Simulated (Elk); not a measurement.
# Where the states of ZrB$_{2}$ lie

```cif
data_structure
_symmetry_space_group_name_H-M 'P6/mmm'
_symmetry_Int_Tables_number 191
_cell_length_a 3.1675
_cell_length_b 3.1675
_cell_length_c 3.5524
_cell_angle_alpha 90.000
_cell_angle_beta 90.000
_cell_angle_gamma 120.000
_cell_volume 30.87
loop_
_atom_site_label
_atom_site_type_symbol
_atom_site_symmetry_multiplicity
_atom_site_Wyckoff_symbol
_atom_site_fract_x
_atom_site_fract_y
_atom_site_fract_z
_atom_site_occupancy
Zr1 Zr 1 a 0.00000 0.00000 0.00000 1
B1 B 2 d 0.33333 0.66667 0.50000 1
```

The runs use the primitive cell with vectors (3.168, 0.000, 0.000), (-1.584, 2.743, 0.000), (0.000, 0.000, 3.552) Å, to which the k mesh refers.

The cell is the one relaxed in the Materials Project (mp-1472), not relaxed further here; entries there can be hypothetical.

All numbers below come from DFT, PBE, all-electron APW+lo, Dirac cores, scalar-relativistic bands (Elk 11.2.3 with local patches).

Settings: a Γ-centred 10×10×8 k mesh, Fermi–Dirac smearing of 0.0272 eV, R·Kmax = 8 on the mean sphere radius, lmax = 10, no spin polarisation; no run of a second program bears this one out, and levels, gaps and moments can depend on Elk's basis and start.

States per eV and cell, averaged over 0.6 eV, from -5.5 to 3.5 eV, with energies (bin centres) from the Fermi level; empty bins are left out. The partial columns, the largest 4 alone, are parts inside the muffin-tin spheres by angular momentum, or the part between the spheres (interstitial), summed over atoms of an element.

```csv
E (eV),total,interstitial,Zr d,B p,B s
-5.3,0.82,0.46,0.06,0.20,0.05
-4.8,1.12,0.60,0.10,0.34,0.04
-4.2,1.30,0.69,0.14,0.38,0.04
-3.6,1.79,0.97,0.26,0.46,0.02
-3.0,2.03,1.08,0.30,0.55,0.01
-2.4,1.51,0.80,0.30,0.34,0.01
-1.9,1.27,0.66,0.37,0.20,0.00
-1.3,0.82,0.41,0.29,0.10,0.00
-0.7,0.36,0.17,0.14,0.04,0.00
-0.1,0.15,0.07,0.06,0.01,0.00
0.5,0.29,0.13,0.12,0.04,0.00
1.0,0.79,0.34,0.33,0.10,0.00
1.6,1.17,0.49,0.47,0.15,0.02
2.2,1.21,0.47,0.55,0.13,0.02
2.8,1.42,0.50,0.73,0.13,0.02
3.3,1.35,0.45,0.72,0.12,0.03
```

Question: Which of the resolved shells contributes most within 0.3 eV of the Fermi level?

Answer: Zr d, with 44 % of all states there; B p follows with 10 %.

Question: Where is the centre of the filled Zr d states between -15 eV and the top of the filled states?

Answer: -3.23 eV from the Fermi level.

Time and hardware: the Elk run behind this (3 atoms in its input) took 76 s (wall time) on one thread (processor not recorded).
